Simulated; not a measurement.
# Charge transition levels of the Mn on the Ga site in GaAs, term by term

The calculation used DFT PBEsol, scalar-relativistic, plane waves, PAW. Run with 420 eV cutoff, 3×3×3 k-mesh, Gaussian smearing of 0.02 eV, collinear spin.

Host crystal, relaxed:

```yaml
crystal:
  lattice:
    - [0.00000, 2.82898, 2.82898]
    - [2.82898, 0.00000, 2.82898]
    - [2.82898, 2.82898, 0.00000]
  atoms:
    - { symbol: Ga, position: [0.00000, 0.00000, 0.00000] }
    - { symbol: As, position: [0.75000, 0.75000, 0.75000] }
```

The Mn on the Ga site was set at (0.000, 0.000, 0.000) of the host cell, in a supercell of 32 sites (724 Å³), relaxed at fixed cell in each charge q, from a start with the atoms near it displaced at random. The host's Kohn–Sham gap is 0.43 eV and its static dielectric constant 16.2 (mean). For each charge: the supercell's free energy over the neutral one with q electrons exchanged at the valence band top, F(q) − F(0) + qE_v; the image-charge term; and the term that aligns the potential far from the defect with the host's.

```
 q F(q) − F(0) + qE_v (eV) image charge (eV) alignment (eV)
 0                    0.000              0.000           0.000
-1                    0.149              0.143          -0.033
```

Task: Add the terms and find the levels between neighbouring charges, ε(q/q′) = [A(q′) − A(q)]/(q − q′), with and without the two corrections.

Result: A(q): 0.000 eV for 0, 0.259 eV for -1.
```tsv
level	corrected (eV over E_v)	uncorrected (eV)
(0/-1)	0.26	0.15
```

As a check, a point charge in a simple cubic cell of this volume has q²αe²/(2εL) = 0.140 q² eV (e² = 14.40 eV Å, α = 2.837, L = 8.98 Å); the shape of the real cell can change it somewhat. The term grows as q², so it pushes donor levels down and acceptor levels up. The program doubts the alignment for q = -1, so levels beside it are uncertain by about that term.

Task: Which of these charges is lowest with the Fermi level at the valence band top, at mid-gap and at the conduction band bottom?

Result: The line A(q) + qE_F that lies lowest gives the charge: 0 at E_F = 0.00 eV, 0 at E_F = 0.21 eV, -1 at E_F = 0.43 eV. In charge 0 the cell has partly filled levels, from a carrier spread over the host's bands, a defect level that the small cell broadens into a band, or a degenerate defect level, so the levels beside it are doubtful. Charges beyond those computed could lie lower near the band edges.

Task: The neutral defect forms at 1.64 eV with atoms taken from and returned to the elements. What are the formation energies at those three Fermi levels, and what share of sites would hold the defect at 1200 K with E_F at mid-gap, if the host still stood at that temperature?

Result: E_f = E_f(0) + A(q) + qE_F = 1.64, 1.64, 1.48 eV. In the dilute limit the share is exp(−E_f/k_BT) = exp(−1.645/0.1034) = 1.2×10⁻⁷, leaving out degeneracy and vibrational entropy. Both elements stand at their elemental potentials, a limit that the host or competing compounds often put out of reach. The small cell and the narrow Kohn–Sham gap leave errors of tenths of an eV or more, which change the share by orders of magnitude.

Cost: 3 runs of about 3.2 core-hours in all, on Intel Xeon Processor @ 2.70GHz (shared hosts).